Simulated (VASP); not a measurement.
Crystal: ZnPt.

```
Pt Zn
1.0
     2.86400    0.00000    0.00000
     0.00000    2.86400    0.00000
     0.00000    0.00000    3.51000
Pt Zn
1 1
Direct
  0.00000 0.00000 0.00000
  0.50000 0.50000 0.50000
```

Base run:

- Program: VASP 6.6.1
- Functional: PBE
- Potentials or basis: VASP PAW PBE potentials, release 64 (Pt, Zn)
- Cutoff: 520 eV
- k mesh: 9 × 9 × 8
- Occupations: fermi-dirac, width 0.05 eV
- Spin: no spin polarisation

Its results: pressure 2.9 GPa.

The run is repeated on the same cell with these changes: functional from PBE to revPBE. What comes out?

Pressure 5.9 GPa.

revPBE binds less tightly than PBE, so the same cell stands under more pressure.

Caveats: the PAW data sets were made with another functional, which shifts forces and pressure a little (some runs).

Wall times with 2 atoms in the input: revPBE band structure, 2.2 min; PBE band structure, 2.2 min. They ran on one MPI rank of AMD EPYC 7571. The times give a sense of scale, and aren't a controlled comparison. The hosts were shared, so the times are rough.
